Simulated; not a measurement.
# What DFT gives for Ti3Pd5

```
CELL_PARAMETERS angstrom
3.31283 0.00000 0.00000
0.00000 3.31283 0.00000
0.00000 0.00000 11.61065
ATOMIC_POSITIONS crystal
Ti 0.50000 0.50000 0.12500
Ti 0.50000 0.50000 0.87500
Pd 0.00000 0.00000 0.25000
Pd 0.00000 0.00000 0.75000
Pd 0.00000 0.00000 0.00000
Pd 0.50000 0.50000 0.37500
Pd 0.50000 0.50000 0.62500
Ti 0.00000 0.00000 0.50000
```

Level: PBE, no spin polarisation; 420 eV; 10×10×3 Γ-centred mesh; fermi-dirac occupations (width 0.0385 eV); the program, fixed geometry.

Problem. Is the cell too large or too small?

Solution. The pressure is -2.6 GPa (compression positive), so with the atoms held at these fractions the cell would first shrink; the forces are large, so a full relaxation may end otherwise. The principal stresses -4.6, -1.6, -1.6 GPa differ, so its shape would change too.

Problem. What do density and ELF say about some of the short contacts?

Solution. Ti–Pd at 2.76 Å: least valence density 0.26 e/Å³ and ELF 0.21 there. Pd–Pd at 2.76 Å: least valence density 0.29 e/Å³ and ELF 0.19 there. Ti–Ti at 2.90 Å: least valence density 0.18 e/Å³ and ELF 0.19 there. These are pseudo-fields; inside the PAW spheres they differ from the all-electron ones.

Problem. What happens at the Fermi level?

Solution. It is a metal, with about 7.9 states/eV a cell as the mean within 0.25 eV of the Fermi level, mostly Ti d (66 %) and Pd d (16 %).

Problem. Is it stable against the elements?

Solution. -0.56 eV an atom against the elements' usual phases (free molecules for gases, crystals otherwise, with no correction for O₂ or N₂), so it is bound against them; other compounds may still compete. Relaxing would lower it.

Origin: a database entry at a rescaled volume. Caveats: atoms or cell far from equilibrium.

Time and hardware: the run behind this (8 atoms in its input) took 44 s of wall time on one thread (processor not recorded). The command was `dft run input.yaml --threads 1 --pin off --max-ram 2560MiB --backend cpu --events-out ev --progress --plain --runs-dir out`. The program was a development build.
